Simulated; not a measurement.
LuBi:

```
Bi Lu
1.0
     0.00000    3.10197    3.10197
     3.10197    0.00000    3.10197
     3.10197    3.10197    0.00000
Bi Lu
1 1
Direct
  0.00000 0.00000 0.00000
  0.50000 0.50000 0.50000
```

The cell comes from a database or a generator and needn't be the stable form of this composition.

| Property | Result |
| --- | --- |
| Program | unnamed code |
| Task | single point |
| Functional | PBEsol |
| Potentials or basis | built-in PAW |
| Cutoff | 420 eV (not typed: the program's choice for these potentials) |
| k mesh | 8 × 8 × 8 |
| Occupations | fermi-dirac, width 0.05 eV |
| Spin | no spin polarisation |

On this cell: pressure -1.9 GPa; largest force zero by symmetry; band gap on the k mesh none (metal or under the smearing width).

The same run follows on a disturbed copy (atoms moved at random, drawn with an rms of 0.05 Å):

```xyz
2
Lattice="0.0000 3.1020 3.1020 3.1020 0.0000 3.1020 3.1020 3.1020 0.0000" Properties=species:S:1:pos:R:3 pbc="T T T"
Bi   -0.0270    0.0260    0.0174
Lu    3.0948    3.1043    3.1539
```

Q: What changes?

A: The energy (extrapolated to zero smearing) moves by +2.3 meV/atom; pressure -1.9 GPa; largest force 0.201 eV/Å; band gap on the k mesh none (metal or under the smearing width).

Forces in eV/Å, atoms in the order of the input:
```
Bi   0.086 -0.102  0.150
Lu  -0.086  0.102 -0.150
```

Caveats: spin-orbit coupling is left out, which moves the levels of the heavy elements; the PAW data sets come from PBE, with cores solved anew for the run's functional, which leaves a small shift of forces and pressure.

Of two timed runs behind this (PBEsol single point; inputs of 2 atoms), the shorter took 3 s of wall time and the longer 29 s, on 2 threads of Arm Neoverse N1. Launch command: `dft run input.yaml --threads 2 --pin off --max-ram 5632MiB --backend cpu --events-out ev --progress --plain --runs-dir out`. The hosts were shared, so the times are rough. The program was a development build.
